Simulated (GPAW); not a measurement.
**TiS2 in GPAW: convergence with plane-wave cutoff (eV)**

Input of the first run (plane-wave cutoff (eV) 200); the others differ in this setting and in those tied to it:

File run.py:

```python
from ase import Atoms
from ase.dft.bandgap import bandgap
from ase.io import write
from ase.units import GPa
from gpaw import GPAW, PW

atoms = Atoms(['Ti', 'S', 'S'],
              cell=[[3.412, 0.0, 0.0],
                    [-1.706, 2.9548786777, 0.0],
                    [0.0, 0.0, 5.695]],
              scaled_positions=[[0.0, 0.0, 0.0],
                                [0.6666666667, 0.3333333333, 0.75],
                                [0.3333333333, 0.6666666667, 0.25]],
              pbc=True)

calc = GPAW(mode=PW(200),
            xc='PBE',
            kpts={'size': (7, 7, 4), 'gamma': True},
            occupations={'name': 'fermi-dirac', 'width': 0.05},
            nbands=24,
            convergence={'density': 1e-05, 'energy': 1e-05},
            maxiter=100,
            txt='gpaw.txt')
atoms.calc = calc
energy = atoms.get_potential_energy()
forces = atoms.get_forces()
stress = atoms.get_stress()
calc.write('gs.gpw')
write('result.traj', atoms)
print(f'Energy: {energy:.6f} eV')
print('Forces (eV/A):')
print(forces.round(4))
print('Stress (GPa):', (stress / GPa).round(3))
print('Fermi level:', round(calc.get_fermi_level(), 4), 'eV')
print(f'Gap: {bandgap(calc)[0]:.4f} eV, direct: {bandgap(calc, direct=True)[0]:.4f} eV')
```

Potentials or basis: GPAW PAW data sets (gpaw-data 1.2.1), pw.

Launch:

```bash
$ OMP_NUM_THREADS=1 python run.py
```

Hardware: 1 thread of Arm Neoverse V1 (shared host).

The values tried are 200, 250, 300, 350, 400, 500, 600, 800, 1000, loosest first. From which on does the largest force stay within 0.005 eV/Å of the tightest run that finished?

From 350 on.

| plane-wave cutoff (eV) | energy less the tightest run, at zero smearing (meV/atom) | pressure (GPa) | largest force (eV/Å) | SCF cycles | CPU time (s) | peak memory (GiB) |
| --- | --- | --- | --- | --- | --- | --- |
| 200 | 323.89 | -9.04 | 0.136 | 11 | 7.7 | 0.13 |
| 250 | 170.66 | -0.20 | 0.102 | 11 | 10 | 0.13 |
| 300 | 126.37 | -1.08 | 0.104 | 11 | 11 | 0.13 |
| 350 | 75.78 | -0.88 | 0.095 | 11 | 12 | 0.14 |
| 400 | 44.28 | -0.02 | 0.087 | 11 | 14 | 0.14 |
| 500 | 27.18 | 0.58 | 0.092 | 11 | 22 | 0.16 |
| 600 | 17.85 | 0.44 | 0.092 | 11 | 24 | 0.17 |
| 800 | 3.19 | 0.63 | 0.092 | 11 | 41 | 0.21 |
| 1000 | 0.00 | 0.76 | 0.092 | 11 | 46 | 0.24 |

Not settled before the last step: the energy (to 1 meV/atom), the pressure (to 0.1 GPa). The tightest run that finished is the yardstick and may itself not be fully converged.
